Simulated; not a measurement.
Input and command of a calculation (plane waves; scalar-relativistic PAW potentials unless the input names others):

```yaml
crystal:
  lattice:
    - [3.5001850342, 0.0, 0.0]
    - [-1.7500925171, 3.0312491575, 0.0]
    - [0.0, 0.0, 5.431120968]
  atoms:
    - { symbol: Pt, position: [0.0, 0.0, 0.0213904178] }
    - { symbol: S, position: [0.3333333333, 0.6666666667, 0.2235684383] }
    - { symbol: S, position: [0.6666666667, 0.3333333333, 0.7550411439] }
basis:
  ecutwfc: 420
kpoints:
  mp_grid: { grid: [12, 12, 8] }
hamiltonian:
  xc: pbe
scf:
  occupations: { method: gaussian, width: 0.05 }
  mixing: { algorithm: anderson, beta: 0.005, ndim: 1 }
  max_iter: 80
output:
  forces: true
  eigenvalues: true
  stress: true
```

```bash
dft run input.yaml --threads 1 --pin off --max-ram 1331MiB --backend cpu --events-out ev --progress --plain --runs-dir out
```

Abridged log:
```
Basis set: ecut = 420 eV, 1105 PW (Γ), exchange–correlation on 48×48×80 points (8 copies of the dense FFT grid, shifted against one another)
Bands: 19, of which v1, the nominal top of the filled ones, is band 15 counted from 1 (14 counted from 0)
Symmetry: 6 space group operations
k-points: 131 of 1152 (time reversal used)
SCF iter   1: F=—  HF=-14327.904799 eV  |F-HF|=—  |Δ(HF+E_count)|=         —  Δρ=3.39e-3  dr2=4.75e-3  ethr=1.77e-3  ⟨swp⟩=5.4  Hψ=12494  notcnv=0
SCF iter   2: F=—  HF=-14327.905418 eV  |F-HF|=—  |Δ(HF+E_count)|=   6.19e-4  Δρ=3.34e-3  dr2=5.01e-3  ethr=1.58e-5  ⟨swp⟩=2.0  Hψ=4006  notcnv=0
SCF iter   3: F=—  HF=-14327.905416 eV  |F-HF|=—  |Δ(HF+E_count)|=   1.73e-6  Δρ=3.33e-3  dr2=4.96e-3  ethr=1.58e-5  ⟨swp⟩=1.0  Hψ=2489  notcnv=0
SCF iter   4: F=—  HF=-14327.905408 eV  |F-HF|=—  |Δ(HF+E_count)|=   8.24e-6  Δρ=3.31e-3  dr2=4.91e-3  ethr=1.58e-5  ⟨swp⟩=1.0  Hψ=2489  notcnv=0
SCF iter   5: F=—  HF=-14327.905399 eV  |F-HF|=—  |Δ(HF+E_count)|=   8.65e-6  Δρ=3.29e-3  dr2=4.87e-3  ethr=1.58e-5  ⟨swp⟩=1.0  Hψ=2489  notcnv=0
SCF iter   6: F=—  HF=-14327.905391 eV  |F-HF|=—  |Δ(HF+E_count)|=   8.24e-6  Δρ=3.28e-3  dr2=4.82e-3  ethr=1.58e-5  ⟨swp⟩=1.0  Hψ=2489  notcnv=0
SCF iter   7: F=—  HF=-14327.905383 eV  |F-HF|=—  |Δ(HF+E_count)|=   8.05e-6  Δρ=3.26e-3  dr2=4.78e-3  ethr=1.58e-5  ⟨swp⟩=1.0  Hψ=2489  notcnv=0
SCF iter   8: F=—  HF=-14327.905376 eV  |F-HF|=—  |Δ(HF+E_count)|=   6.77e-6  Δρ=3.25e-3  dr2=4.73e-3  ethr=1.58e-5  ⟨swp⟩=1.0  Hψ=2489  notcnv=0
   ...
SCF iter  32: F=—  HF=-14327.905204 eV  |F-HF|=—  |Δ(HF+E_count)|=   5.53e-5  Δρ=2.90e-3  dr2=3.79e-3  ethr=3.33e-6  ⟨swp⟩=1.0  Hψ=5502  notcnv=0
Mixer restart at iter 32: flushing history
iteration 32: the SCF's residuals had fallen too slowly under its mixing. It goes on by minimising its free energy, and can end on another state than longer mixing would; under `scf.algorithm: density_mixing` no SCF does so, but by `scf.convergence.dm_fallback`
SCF iter  33: F=—  HF=-14327.905568 eV  |F-HF|=—  |Δ(HF+E_count)|=   3.64e-4  Δρ=8.32e-4  dr2=8.06e-4  ethr=3.33e-6  ⟨swp⟩=3.2  Hψ=19886  notcnv=0
SCF iter  34: F=—  HF=-14327.905318 eV  |F-HF|=—  |Δ(HF+E_count)|=   2.50e-4  Δρ=3.86e-4  dr2=1.41e-4  ethr=2.69e-6  ⟨swp⟩=3.1  Hψ=13047  notcnv=0
SCF iter  35: F=—  HF=-14327.905293 eV  |F-HF|=—  |Δ(HF+E_count)|=   2.48e-5  Δρ=1.09e-4  dr2=1.70e-5  ethr=4.68e-7  ⟨swp⟩=2.0  Hψ=8875  notcnv=0
SCF iter  36: F=—  HF=-14327.905291 eV  |F-HF|=—  |Δ(HF+E_count)|=   2.94e-6  Δρ=4.27e-5  dr2=1.58e-6  ethr=5.66e-8  ⟨swp⟩=1.4  Hψ=6118  notcnv=0
SCF iter  37: F=—  HF=-14327.905290 eV  |F-HF|=—  |Δ(HF+E_count)|=   3.09e-7  Δρ=8.82e-6  dr2=9.07e-8  ethr=3.33e-10  ⟨swp⟩=3.0  Hψ=10085  notcnv=0
SCF iter  38: F=-14327.905290 eV  HF=-14327.905290 eV  |F-HF|=5.09e-9  |Δ(HF+E_count)|=   2.35e-8  Δρ=1.87e-6  dr2=5.58e-9  ethr=3.02e-10  ⟨swp⟩=3.0  Hψ=8377  notcnv=0
SCF iter  39: F=-14327.905290 eV  HF=-14327.905290 eV  |F-HF|=5.10e-9  |Δ(HF+E_count)|=  1.82e-12  Δρ=1.87e-6  dr2=5.60e-9  ethr=1.86e-11  ⟨swp⟩=1.8  Hψ=8648  notcnv=0
SCF 1 converged in 39 iterations: F = -14327.905290 eV  dr2 = 5.60e-9
SCF converged after 39 iterations
Free energy (F): -14327.905290 eV
Harris-Foulkes:  -14327.905290 eV  (|F-HF|=5.10e-9)
Internal energy: -14327.905290 eV  (E = F + TS)
E sigma→0 (E₀):  -14327.905290 eV
Fermi energy:    10.365630 eV
--- Forces (eV/Å), atoms counted from 1 ---
  atom   1  Pt     0.00000000     0.00000000    -3.15264404
  atom   2  S      0.00000000     0.00000000     1.73600083
  atom   3  S      0.00000000     0.00000000     1.41665102
--- Stress (GPa, compression-positive) ---
        7.127173       0.000000       0.000000
        0.000000       7.127173       0.000000
        0.000000       0.000000       1.364107
  P = ⅓ Tr σ = 5.2062 GPa (52.062 kbar)
```

One setting here is unusual or wrong in general: mixing far too weak (scf.mixing: not typed → {"algorithm": "anderson", "beta": 0.005, "ndim": 1}). For this cell it did little harm to the result: the run converged in 39 SCF iterations (reference: 7) with an energy at zero smearing within 0.01 meV/atom of the reference's, pressure 5.21 GPa, largest force 3.153 eV/Å, gap on the mesh 0.56 eV. A reference run from the same start on usual settings converged with pressure 5.21 GPa, largest force 3.153 eV/Å, gap on the mesh 0.56 eV.

Cost: of two timed runs behind this (inputs of 3 atoms), the shorter needed 6.9 s of wall time and the longer 41 s, on one thread (processor not recorded). Among them: PBE single point, 6.9 s. The program was a development build.
